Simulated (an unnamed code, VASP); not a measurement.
## BaO2: VASP beside the unnamed code

The input INCAR:

```
SYSTEM = BaO2
PREC     = Accurate       ! precision mode
ENCUT    = 600            ! plane-wave cutoff, eV
EDIFF    = 1E-6           ! SCF threshold, eV
ISMEAR   = 0              ! smearing method
SIGMA    = 0.02           ! smearing width, eV
LREAL    = .False.        ! projectors in reciprocal space
LASPH    = .True.         ! aspherical terms in the spheres
NELM     = 100            ! most SCF steps
ALGO     = Fast           ! electronic algorithm
ISIF     = 3              ! what is computed and relaxed
LWAVE    = .False.        ! write WAVECAR
LCHARG   = .False.        ! write CHGCAR
GGA      = PE             ! functional
IBRION   = 2              ! ionic algorithm
NSW      = 100            ! ionic steps
EDIFFG   = -0.01          ! ionic threshold
```

KPOINTS

```
regular mesh
0
Gamma
  10 10 10
  0 0 0
```

File POSCAR:

```
BaO2
1.0
   -1.9190074200      1.9190074200      3.4490995400
    1.9190074200     -1.9190074200      3.4490995400
    1.9190074200      1.9190074200     -3.4490995400
Ba O
1 2
Direct
    0.0000000000      0.0000000000      0.0000000000
    0.3916642400      0.3916642400      0.0000000000
    0.6083357900      0.6083357900      0.0000000000
```

Input for the unnamed code:

```yaml
crystal:
  lattice:
    - [-1.91900742, 1.91900742, 3.44909954]
    - [1.91900742, -1.91900742, 3.44909954]
    - [1.91900742, 1.91900742, -3.44909954]
  atoms:
    - { symbol: Ba, position: [0.0, 0.0, 0.0] }
    - { symbol: O, position: [0.39166424, 0.39166424, 0.0] }
    - { symbol: O, position: [0.60833579, 0.60833579, 0.0] }
basis:
  ecutwfc: 420
kpoints:
  mp_grid: { grid: [10, 10, 10] }
hamiltonian:
  xc: pbe
scf:
  occupations: { method: gaussian, width: 0.02 }
output:
  forces: true
  stress: true
  eigenvalues: true
relax:
  adjacent_minimum: "off"
  f_tol: 0.01
  max_steps: 80
  cell: { stress_tol: 0.05 }
```

Alike in both runs: task relaxation of cell and atoms; functional PBE; k mesh 10 × 10 × 10; occupations gaussian, width 0.02 eV; no spin polarisation.

|  | VASP | unnamed code |
| --- | --- | --- |
| version | VASP 6.6.1 | unnamed code |
| potentials or method | VASP PAW PBE potentials, release 64 (Ba_sv, O) | scalar-relativistic, plane waves, PAW |
| plane-wave cutoff (eV) | 600 | 420 |
| valence electrons in the cell | 22 | 22 |

The unnamed code gave:

| Item | Value |
| --- | --- |
| gap on the k mesh at the Fermi level, each at its own relaxed structure (eV) | 2.31 |
| relaxed volume (Å³/atom) | 16.98 |
| relaxed cell length with the largest relative difference (Å) | 4.398 |
| energy change over the relaxation (meV/atom) | 0 |

Task: What did VASP give for the same quantities?

Result: gap on the k mesh at the Fermi level, each at its own relaxed structure (eV): 2.25; relaxed volume (Å³/atom): 17.35; relaxed cell length with the largest relative difference (Å): 4.430; energy change over the relaxation (meV/atom): -2.

Caveats: spin-orbit coupling is left out, which moves the levels of the heavy elements. A k mesh can miss the band edges.

Time and hardware:

|  | VASP | unnamed code |
| --- | --- | --- |
| wall time | not given | 31 s |
| run on | 1 core | 1 thread |
| processor | Intel Xeon Platinum 8488C (Sapphire Rapids) | Arm Neoverse V2 |
| launch command | `mpirun -np 1 vasp_std > vasp.out` | `dft run input.yaml --threads 1 --pin off --max-ram 2048MiB --backend cpu --events-out ev --progress --plain --runs-dir out` |

Each time is that of a single run on a host shared with other jobs, which can slow it. The unnamed code's time covers its whole relaxation, of 7 steps. The unnamed code was a development build. These times show the scale of the cost.
